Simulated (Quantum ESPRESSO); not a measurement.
Here is a Quantum ESPRESSO 7.5 calculation.

The input pw.in:

```
&CONTROL
  calculation = 'scf'
  prefix = 'pwscf'
  outdir = './tmp'
  pseudo_dir = './pseudo'
  tprnfor = .true.
  tstress = .true.
  disk_io = 'nowf'
/
&SYSTEM
  ibrav = 0
  nat = 3
  ntyp = 2
  ecutwfc = 45
  ecutrho = 360
  nbnd = 23
  occupations = 'smearing'
  smearing = 'gaussian'
  degauss = 0.00367493
/
&ELECTRONS
  conv_thr = 1.2d-07
  electron_maxstep = 100
  mixing_beta = 0.7
  mixing_ndim = 20
/
ATOMIC_SPECIES
Mo    95.9500 mo_pbe_v1.uspp.F.UPF
Se    78.9710 se_pbe_v1.uspp.F.UPF
CELL_PARAMETERS angstrom
   1.6460005300    0.9503188500    6.4639983700
  -1.6460005300    0.9503188500    6.4639983700
   0.0000000000   -1.9006377000    6.4639983700
ATOMIC_POSITIONS crystal
Mo     0.6667000000    0.6667000000    0.6667000000
Se     0.2503666667    0.2503666667    0.2503666667
Se     0.4167000000    0.4167000000    0.4167000000
K_POINTS automatic
7 7 7 0 0 0
HUBBARD {ortho-atomic}
U Mo-4d 2.0
```

Potentials or basis: GBRV 1.5 PBE.

Run with:

```console
$ OMP_NUM_THREADS=1 mpirun -n 2 pw.x -nk 2 -in pw.in > pw.out
```

Estimate the band gap on the k mesh.

1.05 eV, indirect (least direct gap 1.76 eV).

Predict the pressure.

7.5 GPa.

Eigenvalues of the final occupation matrices:
| site | spin | trace | eigenvalues |
| --- | --- | --- | --- |
| Mo 1 4d | each | 2.56 | 0.49 0.49 0.51 0.51 0.57 |

Caveat: an odd mesh through Γ misses points on the zone boundary, where band edges often lie; forces of over 1 eV/Å show positions far from the minimum, so gaps and moduli don't describe the material at rest.

Timing: the PBE+U single point behind this (3 atoms in its input) needed 64 s on 2 MPI ranks of Arm Neoverse V2. The host was shared with other jobs.
